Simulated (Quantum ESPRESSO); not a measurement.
# MoSe2 (P6_3/mmc) in Quantum ESPRESSO: notebook

Aim: see how the results for MoSe2 move with the level of theory and the settings. Levels: LDA, PBEsol. Tasks: single point, equation of state, band structure.

All numbers are computed with Quantum ESPRESSO 7.5; they aren't measurements. Logs are shortened: lines on timing, memory, paths and dates and some standing lists are left out, and cuts for length are marked.

### Step 1. The structure

It takes space group P6_3/mmc (No. 194, hexagonal). The conventional cell has a = 3.288 Å, b = 3.288 Å, c = 12.900 Å, α = 90.00°, β = 90.00°, γ = 120.00°. Mo (site symmetry -6m2) has 6 Se at 2.49 Å as nearest neighbours. Around Se (site symmetry 3m) lie 3 Mo at 2.49 Å.

### Step 2. Single point, LDA, 18.92 Å³/atom

pw.in reads:

```
&CONTROL
  calculation = 'scf'
  prefix = 'pwscf'
  outdir = './tmp'
  pseudo_dir = './pseudo'
  tprnfor = .true.
  tstress = .true.
  disk_io = 'nowf'
/
&SYSTEM
  ibrav = 0
  nat = 6
  ntyp = 2
  ecutwfc = 45
  ecutrho = 360
  nbnd = 36
  occupations = 'smearing'
  smearing = 'fd'
  degauss = 0.00367493
/
&ELECTRONS
  conv_thr = 1.2d-09
  electron_maxstep = 120
  mixing_beta = 0.5
/
ATOMIC_SPECIES
Mo    95.9500 mo_lda_v1.uspp.F.UPF
Se    78.9710 se_lda_v1.uspp.F.UPF
CELL_PARAMETERS angstrom
   3.2208791255    0.0000000000    0.0000000000
  -1.6104395627    2.7893631451    0.0000000000
   0.0000000000    0.0000000000   12.6366608024
ATOMIC_POSITIONS crystal
Mo     0.6666666667    0.3333333333    0.7500000000
Mo     0.3333333333    0.6666666667    0.2500000000
Se     0.6666666667    0.3333333333    0.3750000000
Se     0.3333333333    0.6666666667    0.8750000000
Se     0.6666666667    0.3333333333    0.1250000000
Se     0.3333333333    0.6666666667    0.6250000000
K_POINTS automatic
9 9 2 0 0 0
```

Potentials or basis: GBRV 1.5 LDA.

The run is started by

```
OMP_NUM_THREADS=1 mpirun -n 2 pw.x -nk 2 -in pw.in > pw.out
```

pw.out:

```text
This program is part of the open-source Quantum ESPRESSO suite
     for quantum simulation of materials; please cite
         "P. Giannozzi et al., J. Phys.:Condens. Matter 21 395502 (2009);
         "P. Giannozzi et al., J. Phys.:Condens. Matter 29 465901 (2017);
         "P. Giannozzi et al., J. Chem. Phys. 152 154105 (2020);
     in publications or presentations arising from this work. More details at

     Message from routine setup:
     using ibrav=0 with symmetry is DISCOURAGED, use correct ibrav instead

     K-points division:     npool     =       2
     Subspace diagonalization in iterative solution of the eigenvalue problem:
     a serial algorithm will be used

     G-vector sticks info
     --------------------
     sticks:   dense  smooth     PW     G-vecs:    dense   smooth      PW
     Sum         925     451    139                88429    31211    5235

     Using Slab Decomposition

     bravais-lattice index     =            0
     lattice parameter (alat)  =       6.0866  a.u.
     unit-cell volume          =     766.1405 (a.u.)^3
     number of atoms/cell      =            6
     number of atomic types    =            2
     number of electrons       =        52.00
     number of Kohn-Sham states=           36
     kinetic-energy cutoff     =      45.0000  Ry
     charge density cutoff     =     360.0000  Ry
     scf convergence threshold =      1.2E-09
     mixing beta               =       0.5000
     number of iterations used =            8  plain     mixing
     Exchange-correlation= SLA  PZ   NOGX NOGC
                           (   1   1   0   0   0   0   0)

     celldm(1)=   6.086579  celldm(2)=   0.000000  celldm(3)=   0.000000
     celldm(4)=   0.000000  celldm(5)=   0.000000  celldm(6)=   0.000000

     crystal axes: (cart. coord. in units of alat)
               a(1) = (   1.000000   0.000000   0.000000 )
               a(2) = (  -0.500000   0.866025   0.000000 )
               a(3) = (   0.000000   0.000000   3.923358 )

     reciprocal axes: (cart. coord. in units 2 pi/alat)
               b(1) = (  1.000000  0.577350 -0.000000 )
               b(2) = (  0.000000  1.154701  0.000000 )
               b(3) = (  0.000000 -0.000000  0.254884 )

     PseudoPot. # 1 for Mo read from file:
     mo_lda_v1.uspp.F.UPF
     Pseudo is Ultrasoft + core correction, Zval = 14.0
     Generated by new atomic code, or converted to UPF format
     Using radial grid of  889 points,  6 beta functions with:
                l(1) =   0
                l(2) =   0
                l(3) =   1
                l(4) =   1
                l(5) =   2
                l(6) =   2
     Q(r) pseudized with  6 coefficients,  rinner =    1.000   1.000   1.000
                                                       1.000   1.000

     PseudoPot. # 2 for Se read from file:
     se_lda_v1.uspp.F.UPF
     Pseudo is Ultrasoft + core correction, Zval =  6.0
     Generated by new atomic code, or converted to UPF format
     Using radial grid of  877 points,  6 beta functions with:
                l(1) =   0
                l(2) =   0
                l(3) =   1
                l(4) =   1
                l(5) =   2
                l(6) =   2
     Q(r) pseudized with  8 coefficients,  rinner =    1.300   1.300   1.300
                                                       1.300   1.300

     atomic species   valence    mass     pseudopotential
     Mo               14.00    95.95000     Mo( 1.00)
     Se                6.00    78.97100     Se( 1.00)

     24 Sym. Ops., with inversion, found (12 have fractional translation)

   Cartesian axes

     site n.     atom                  positions (alat units)
         1        Mo     tau(   1) = (   0.5000000   0.2886751   2.9425182  )
         2        Mo     tau(   2) = (  -0.0000000   0.5773503   0.9808394  )
         3        Se     tau(   3) = (   0.5000000   0.2886751   1.4712591  )
         4        Se     tau(   4) = (  -0.0000000   0.5773503   3.4329380  )
         5        Se     tau(   5) = (   0.5000000   0.2886751   0.4904197  )
         6        Se     tau(   6) = (  -0.0000000   0.5773503   2.4520985  )

     number of k points=    24  Fermi-Dirac smearing, width (Ry)=  0.0037
                       cart. coord. in units 2pi/alat
        k(    1) = (   0.0000000   0.0000000   0.0000000), wk =   0.0123457
        k(    2) = (   0.0000000   0.0000000  -0.1274419), wk =   0.0123457
        k(    3) = (   0.0000000   0.1283001   0.0000000), wk =   0.0740741
        k(    4) = (   0.0000000   0.1283001  -0.1274419), wk =   0.0740741
        k(    5) = (   0.0000000   0.2566001   0.0000000), wk =   0.0740741
        k(    6) = (   0.0000000   0.2566001  -0.1274419), wk =   0.0740741
[... 16 lines left out ...]
        k(   23) = (   0.3333333   0.5773503   0.0000000), wk =   0.0246914
        k(   24) = (   0.3333333   0.5773503  -0.1274419), wk =   0.0246914

     Dense  grid:    88429 G-vectors     FFT dimensions: (  40,  40, 150)

     Smooth grid:    31211 G-vectors     FFT dimensions: (  25,  25, 108)

     Initial potential from superposition of free atoms

     starting charge      51.9981, renormalised to      52.0000
     Starting wfcs are   42 randomized atomic wfcs

     Self-consistent Calculation

     iteration #  1     ecut=    45.00 Ry     beta= 0.50
     Davidson diagonalization with overlap
     ethr =  1.00E-02,  avg # of iterations =  3.5

     Threshold (ethr) on eigenvalues was too large:
     Diagonalizing with lowered threshold

     Davidson diagonalization with overlap
     ethr =  8.52E-04,  avg # of iterations =  1.0

     total energy              =    -451.84097846 Ry
     estimated scf accuracy    <       0.45764505 Ry

     iteration #  2     ecut=    45.00 Ry     beta= 0.50
     Davidson diagonalization with overlap
     ethr =  8.80E-04,  avg # of iterations =  2.7

     total energy              =    -451.83754745 Ry
     estimated scf accuracy    <       1.56217822 Ry

     iteration #  3     ecut=    45.00 Ry     beta= 0.50
     Davidson diagonalization with overlap
     ethr =  8.80E-04,  avg # of iterations =  2.0

     total energy              =    -452.04734265 Ry
     estimated scf accuracy    <       0.00859567 Ry

     iteration #  4     ecut=    45.00 Ry     beta= 0.50
     Davidson diagonalization with overlap
     ethr =  1.65E-05,  avg # of iterations =  4.6

     total energy              =    -452.04877466 Ry
     estimated scf accuracy    <       0.00120933 Ry

     iteration #  5     ecut=    45.00 Ry     beta= 0.50
     Davidson diagonalization with overlap
     ethr =  2.33E-06,  avg # of iterations =  3.4

     total energy              =    -452.04900458 Ry
     estimated scf accuracy    <       0.00012934 Ry

     iteration #  6     ecut=    45.00 Ry     beta= 0.50
     Davidson diagonalization with overlap
     ethr =  2.49E-07,  avg # of iterations =  6.0

     total energy              =    -452.04911002 Ry
     estimated scf accuracy    <       0.00001971 Ry

     iteration #  7     ecut=    45.00 Ry     beta= 0.50
     Davidson diagonalization with overlap
     ethr =  3.79E-08,  avg # of iterations =  4.2

     total energy              =    -452.04911954 Ry
     estimated scf accuracy    <       0.00000115 Ry

     iteration #  8     ecut=    45.00 Ry     beta= 0.50
     Davidson diagonalization with overlap
     ethr =  2.21E-09,  avg # of iterations =  5.4

     total energy              =    -452.04912034 Ry
     estimated scf accuracy    <       0.00000011 Ry

     iteration #  9     ecut=    45.00 Ry     beta= 0.50
     Davidson diagonalization with overlap
     ethr =  2.20E-10,  avg # of iterations =  4.8

     total energy              =    -452.04912039 Ry
     estimated scf accuracy    <       0.00000002 Ry

     iteration # 10     ecut=    45.00 Ry     beta= 0.50
     Davidson diagonalization with overlap
     ethr =  3.59E-11,  avg # of iterations =  4.5

     End of self-consistent calculation

          k = 0.0000 0.0000 0.0000 (  3939 PWs)   bands (ev):

   -49.6605 -49.6605 -23.9609 -23.9609 -23.7113 -23.7113 -23.7113 -23.7113
    -4.0646  -3.8037  -2.8153  -2.3808   4.3747   5.4964   7.8965   8.2985
     8.2985   8.3109   8.3109   9.4766   9.4766   9.5180   9.5180  10.1985
    10.6326  11.5346  14.0464  14.0464  14.0981  14.0981  14.4135  14.4135
    14.6173  14.6173  16.8544  17.1182

          k = 0.0000 0.0000-0.1274 (  3998 PWs)   bands (ev):

   -49.6605 -49.6605 -23.9610 -23.9610 -23.7114 -23.7114 -23.7114 -23.7114
    -3.9528  -3.9528  -2.5821  -2.5821   4.8421   4.8421   8.3045   8.3045
     8.3045   8.3045   8.9102   8.9102   9.4972   9.4972   9.4972   9.4972
    11.3098  11.3098  14.0643  14.0643  14.0643  14.0643  14.5227  14.5227
    14.5227  14.5227  17.0082  17.0082

          k = 0.0000 0.1283 0.0000 (  3941 PWs)   bands (ev):

   -49.6564 -49.6564 -23.9514 -23.9513 -23.7546 -23.7545 -23.7210 -23.7209
    -3.8722  -3.6140  -2.7161  -2.3028   4.5918   5.7051   7.5840   7.8665
     7.8961   8.4909   8.5130   8.8144   9.1782   9.2289   9.6225  10.2251
    10.8559  11.1950  13.6539  13.7439  13.7546  14.0333  14.0885  14.3108
    14.3382  14.4393  17.8089  18.0170

          k = 0.0000 0.1283-0.1274 (  3930 PWs)   bands (ev):

   -49.6564 -49.6564 -23.9513 -23.9513 -23.7546 -23.7546 -23.7209 -23.7209
    -3.7623  -3.7623  -2.4924  -2.4924   5.0442   5.0442   7.8764   7.8764
     8.3715   8.3715   8.5016   8.5016   9.2038   9.2038   9.7593   9.7593
    11.1093  11.1093  13.6679  13.6679  13.9479  13.9479  14.1701  14.1701
    14.4181  14.4181  17.9302  17.9302

          k = 0.0000 0.2566 0.0000 (  3925 PWs)   bands (ev):

   -49.6461 -49.6460 -23.9270 -23.9269 -23.8627 -23.8627 -23.7452 -23.7452
    -3.3414  -3.0969  -2.4424  -2.0920   5.0867   6.0551   6.9441   6.9870
     7.1759   7.7143   8.5689   8.6349   9.0032   9.0555   9.4157  10.0724
    10.2923  10.3604  12.7705  13.4566  13.4798  13.6782  13.7453  14.1547
    14.8082  15.0841  18.7057  19.2042

          k = 0.0000 0.2566-0.1274 (  3924 PWs)   bands (ev):

   -49.6461 -49.6461 -23.9269 -23.9269 -23.8627 -23.8627 -23.7452 -23.7452
    -3.2398  -3.2398  -2.2476  -2.2476   5.4625   5.4625   7.0012   7.0012
     7.5515   7.5515   8.5997   8.5997   9.0315   9.0315   9.6736   9.6736
    10.3243  10.3243  13.1144  13.1144  13.5988  13.5988  13.9551  13.9551
    14.9601  14.9601  18.8964  18.8964
[... 115 lines left out ...]
   -49.6231 -49.6231 -24.0188 -24.0188 -23.8767 -23.8767 -23.8729 -23.8729
    -1.7926  -1.7041  -1.6235  -1.5340   5.2574   5.4024   5.4792   5.5377
     6.7131   7.1461   7.2809   7.6167   7.7925   7.9686   8.9223   9.3386
    10.4117  10.6091  12.6662  12.8791  13.4421  13.7067  14.0701  14.4945
    15.2409  16.1493  17.2495  17.8126

          k = 0.2222 0.5132-0.1274 (  3894 PWs)   bands (ev):

   -49.6231 -49.6231 -24.0188 -24.0188 -23.8767 -23.8767 -23.8729 -23.8729
    -1.7593  -1.7593  -1.5678  -1.5678   5.3423   5.3423   5.4975   5.4975
     6.8073   6.8073   7.5346   7.5346   7.9741   7.9741   9.0491   9.0491
    10.5108  10.5108  12.7840  12.7840  13.6825  13.6825  14.1358  14.1358
    15.6051  15.6051  17.8037  17.8037

          k = 0.3333 0.5774 0.0000 (  3882 PWs)   bands (ev):

   -49.6211 -49.6211 -23.9875 -23.9875 -23.9342 -23.9342 -23.8680 -23.8680
    -1.5946  -1.5946  -1.4953  -1.4953   5.1355   5.3206   5.9010   5.9010
     6.3417   6.6259   7.2947   7.2947   7.6137   7.6137   8.9528   8.9528
    10.6848  10.9033  12.3914  12.3914  13.1532  14.3486  14.3486  14.3666
    15.8747  15.8747  16.8210  18.2480

          k = 0.3333 0.5774-0.1274 (  3888 PWs)   bands (ev):

   -49.6211 -49.6211 -23.9875 -23.9875 -23.9341 -23.9341 -23.8681 -23.8681
    -1.5945  -1.5945  -1.4954  -1.4954   5.2184   5.2184   5.9314   5.9314
     6.4929   6.4929   7.0262   7.0262   8.0075   8.0075   8.7811   8.7811
    10.7794  10.7794  12.3937  12.3937  13.6857  13.6857  14.4136  14.4136
    15.7503  15.7503  17.7961  17.7961

     the Fermi energy is    11.8850 ev

!    total energy              =    -452.04912040 Ry
     estimated scf accuracy    <          3.4E-10 Ry
     smearing contrib. (-TS)   =      -0.00000082 Ry
     internal energy E=F+TS    =    -452.04911957 Ry

     The total energy is F=E-TS. E is the sum of the following terms:
     one-electron contribution =    -176.38271340 Ry
     hartree contribution      =     112.32661398 Ry
     xc contribution           =    -156.33361530 Ry
     ewald contribution        =    -231.65940486 Ry

     convergence has been achieved in  10 iterations

     Forces acting on atoms (cartesian axes, Ry/au):

     atom    1 type  1   force =     0.00000000   -0.00000000    0.00000000
     atom    2 type  1   force =     0.00000000    0.00000000    0.00000000
     atom    3 type  2   force =     0.00000000    0.00000000    0.06814884
     atom    4 type  2   force =     0.00000000   -0.00000000    0.06814884
     atom    5 type  2   force =     0.00000000    0.00000000   -0.06814884
     atom    6 type  2   force =    -0.00000000    0.00000000   -0.06814884

     Total force =     0.136298     Total SCF correction =     0.000023

     Computing stress (Cartesian axis) and pressure

          total   stress  (Ry/bohr**3)                   (kbar)     P=      102.90
   0.00053629  -0.00000000   0.00000000           78.89       -0.00        0.00
  -0.00000000   0.00053629   0.00000000           -0.00       78.89        0.00
   0.00000000   0.00000000   0.00102597            0.00        0.00      150.93

=------------------------------------------------------------------------------=
   JOB DONE.
=------------------------------------------------------------------------------=
```

It took 48 s on 2 MPI ranks of Arm Neoverse V1, shared host; peak memory 0.5 GiB.

Results:

```yaml
Free_energy: -6150.4416 eV
Pressure: 10.3 GPa
Largest_force: 1.752 eV/Å
Band_gap_on_the_k_mesh: 0.86 eV, indirect (least direct gap 1.49 eV)
```

Caveat: an odd mesh through Γ misses points on the zone boundary, where band edges often lie; the cell's inner coordinates are idealised or old, which leaves forces on the atoms.

### Step 3. Single point, LDA, 19.32 Å³/atom

Edit pw.in of step 2 so:

```diff
@@ -29,5 +29,5 @@
 CELL_PARAMETERS angstrom
-   3.2208791255    0.0000000000    0.0000000000
-  -1.6104395627    2.7893631451    0.0000000000
-   0.0000000000    0.0000000000   12.6366608024
+   3.2435621202    0.0000000000    0.0000000000
+  -1.6217810601    2.8090071948    0.0000000000
+   0.0000000000    0.0000000000   12.7256543035
 ATOMIC_POSITIONS crystal
```

Potentials or basis: GBRV 1.5 LDA.

The run is started by

```
OMP_NUM_THREADS=1 mpirun -n 2 pw.x -nk 2 -in pw.in > pw.out
```

It took 59 s on 2 MPI ranks of Arm Neoverse V1, shared host; peak memory 0.5 GiB.

The run converged. Its results:

- Free energy: -6150.5714 eV
- Pressure: 6.7 GPa
- Largest force: 1.338 eV/Å
- Band gap on the k mesh: 0.86 eV, indirect (least direct gap 1.45 eV)

Caveat: an odd mesh through Γ misses points on the zone boundary, where band edges often lie; the cell's inner coordinates are idealised or old, which leaves forces on the atoms.

### Step 4. Single point, LDA, 19.73 Å³/atom

Edit pw.in of step 3 so:

```diff
@@ -29,5 +29,5 @@
 CELL_PARAMETERS angstrom
-   3.2435621202    0.0000000000    0.0000000000
-  -1.6217810601    2.8090071948    0.0000000000
-   0.0000000000    0.0000000000   12.7256543035
+   3.2659322210    0.0000000000    0.0000000000
+  -1.6329661105    2.8283802704    0.0000000000
+   0.0000000000    0.0000000000   12.8134202101
 ATOMIC_POSITIONS crystal
```

The run is started by

```
OMP_NUM_THREADS=1 mpirun -n 2 pw.x -nk 2 -in pw.in > pw.out
```

It took 60 s on 2 MPI ranks of Arm Neoverse V1, shared host; peak memory 0.5 GiB.

The run converged. Its results:

- Free energy: -6150.6493 eV
- Pressure: 3.4 GPa
- Largest force: 0.955 eV/Å
- Band gap on the k mesh: 0.86 eV, indirect (least direct gap 1.41 eV)

Caveat: an odd mesh through Γ misses points on the zone boundary, where band edges often lie; the cell's inner coordinates are idealised or old, which leaves forces on the atoms.

### Step 5. Single point, LDA, 20.13 Å³/atom

Edit pw.in of step 4 so:

```diff
@@ -29,5 +29,5 @@
 CELL_PARAMETERS angstrom
-   3.2659322210    0.0000000000    0.0000000000
-  -1.6329661105    2.8283802704    0.0000000000
-   0.0000000000    0.0000000000   12.8134202101
+   3.2880000000    0.0000000000    0.0000000000
+  -1.6440000000    2.8474915276    0.0000000000
+   0.0000000000    0.0000000000   12.9000000000
 ATOMIC_POSITIONS crystal
```

The run is started by

```
OMP_NUM_THREADS=1 mpirun -n 2 pw.x -nk 2 -in pw.in > pw.out
```

Wall time 61 s (2 MPI ranks of Arm Neoverse V1, shared host); peak memory 0.52 GiB.

It converged, with:

| Property | Result |
| --- | --- |
| Free energy | -6150.6806 eV |
| Pressure | 0.5 GPa |
| Largest force | 0.600 eV/Å |
| Band gap on the k mesh | 0.86 eV, indirect (least direct gap 1.37 eV) |

Caveat: an odd mesh through Γ misses points on the zone boundary, where band edges often lie; the cell's inner coordinates are idealised or old, which leaves forces on the atoms.

### Step 6. Single point, LDA, 20.53 Å³/atom

Edit pw.in of step 5 so:

```diff
@@ -29,5 +29,5 @@
 CELL_PARAMETERS angstrom
-   3.2880000000    0.0000000000    0.0000000000
-  -1.6440000000    2.8474915276    0.0000000000
-   0.0000000000    0.0000000000   12.9000000000
+   3.3097754690    0.0000000000    0.0000000000
+  -1.6548877345    2.8663496370    0.0000000000
+   0.0000000000    0.0000000000   12.9854329533
 ATOMIC_POSITIONS crystal
```

Potentials or basis: GBRV 1.5 LDA.

The run is started by

```
OMP_NUM_THREADS=1 mpirun -n 2 pw.x -nk 2 -in pw.in > pw.out
```

Run time: 55 s. Hardware: 2 MPI ranks of Arm Neoverse V1, shared host; peak memory 0.52 GiB.

It converged, with:

- Free energy: -6150.6702 eV
- Pressure: -2.1 GPa
- Largest force: 0.272 eV/Å
- Band gap on the k mesh: 0.86 eV, indirect (least direct gap 1.34 eV)

Caveat: an odd mesh through Γ misses points on the zone boundary, where band edges often lie; the cell's inner coordinates are idealised or old, which leaves forces on the atoms.

### Step 7. Single point, LDA, 20.93 Å³/atom

Edit pw.in of step 6 so:

```diff
@@ -29,5 +29,5 @@
 CELL_PARAMETERS angstrom
-   3.3097754690    0.0000000000    0.0000000000
-  -1.6548877345    2.8663496370    0.0000000000
-   0.0000000000    0.0000000000   12.9854329533
+   3.3312681198    0.0000000000    0.0000000000
+  -1.6656340599    2.8849628185    0.0000000000
+   0.0000000000    0.0000000000   13.0697563093
 ATOMIC_POSITIONS crystal
```

The run is started by

```
OMP_NUM_THREADS=1 mpirun -n 2 pw.x -nk 2 -in pw.in > pw.out
```

Run time: 56 s. Hardware: 2 MPI ranks of Arm Neoverse V1, shared host; peak memory 0.54 GiB.

The run converged. Its results:

```yaml
Free_energy: -6150.6223 eV
Pressure: -4.5 GPa
Largest_force: 0.032 eV/Å
Band_gap_on_the_k_mesh: 0.86 eV, indirect (least direct gap 1.30 eV)
```

Caveat: an odd mesh through Γ misses points on the zone boundary, where band edges often lie; the cell's inner coordinates are idealised or old, which leaves forces on the atoms.

### Step 8. Single point, LDA, 21.34 Å³/atom

Edit pw.in of step 7 so:

```diff
@@ -29,5 +29,5 @@
 CELL_PARAMETERS angstrom
-   3.3312681198    0.0000000000    0.0000000000
-  -1.6656340599    2.8849628185    0.0000000000
-   0.0000000000    0.0000000000   13.0697563093
+   3.3524869601    0.0000000000    0.0000000000
+  -1.6762434801    2.9033388733    0.0000000000
+   0.0000000000    0.0000000000   13.1530054092
 ATOMIC_POSITIONS crystal
```

The run is started by

```
OMP_NUM_THREADS=1 mpirun -n 2 pw.x -nk 2 -in pw.in > pw.out
```

Wall time 57 s (2 MPI ranks of Arm Neoverse V1, shared host); peak memory 0.54 GiB.

The run converged. Its results:

```yaml
Free_energy: -6150.5407 eV
Pressure: -6.6 GPa
Largest_force: 0.314 eV/Å
Band_gap_on_the_k_mesh: 0.85 eV, indirect (least direct gap 1.27 eV)
```

Caveat: an odd mesh through Γ misses points on the zone boundary, where band edges often lie; the cell's inner coordinates are idealised or old, which leaves forces on the atoms.

[end of part 1 of 2]
